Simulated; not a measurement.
Runs of the program on LuN. It takes space group Fm-3m (No. 225, cubic). Conventional cell: a = 4.766 Å, b = 4.766 Å, c = 4.766 Å, α = 90.00°, β = 90.00°, γ = 90.00°. Lu (site symmetry m-3m) is surrounded by 6 N at 2.38 Å. Around N (site symmetry m-3m) lie 6 Lu at 2.38 Å.

```tsv
task	level	spin	cell	k mesh	cutoff (eV)	points for each segment of the path	gap on the mesh (eV)	pressure (GPa)	relaxed volume (Å³/atom)
relaxation of cell and atoms	LDA	off	relaxed	10 × 10 × 10	420	-	none	0.0	12.62
band structure	revPBE	off	as given	10 × 10 × 10	420	14	none	2.6	-
band structure	PBEsol	off	as given	10 × 10 × 10	420	14	none	(a)	-
band structure	LDA	SOC, no magnetisation	as given	7 × 7 × 7	420	14	none	(b)	-
band structure	r2SCAN	off	as given	10 × 10 × 10	500	14	(c)	-3.3	-
relaxation of cell and atoms	BLYP	off	relaxed	10 × 10 × 10	420	-	0.16	0.0	13.95
band structure	RPBE	off	as given	10 × 10 × 10	420	14	none	3.8	-
relaxation of cell and atoms	PBEsol	off	relaxed	10 × 10 × 10	420	-	none	0.0	12.99
```

Alike in all rows: potentials or basis built-in PAW; smearing fermi-dirac 0.05 eV.

Task: Estimate the missing entries.

Result: (a) -6.9; (b) -12.6; (c) 0.27.

Caveats: the PAW data sets come from PBE, with cores solved anew for the run's functional, which leaves a small shift of forces and pressure; spin-orbit coupling is left out, which moves the levels of the heavy elements (some runs); the plane-wave basis is chosen anew once the cell has moved, so the energies of steps on either side of that aren't comparable (some runs).

A k mesh can miss the band edges, and rows without SOC leave out spin-orbit coupling on Lu.

A gap of «none» marks a metal or a gap under the smearing width.

Runs at the PBE level aren't shown here.

Timing: 8 timed runs behind this (inputs of 2 atoms) took 1.4 to 7.3 s of wall time each (median 4.6 s), on 2 threads of Intel Xeon Platinum 8488C (Sapphire Rapids). Among them: revPBE band structure, 1.4 s; RPBE band structure, 1.6 s; r2SCAN band structure, 3.8 s; BLYP cell relaxation, 5.3 s; LDA cell relaxation, 6.2 s; LDA band structure with spin-orbit coupling, 7.3 s. The times give a sense of scale, and aren't a controlled comparison. The hosts were shared, and the program was a development build.
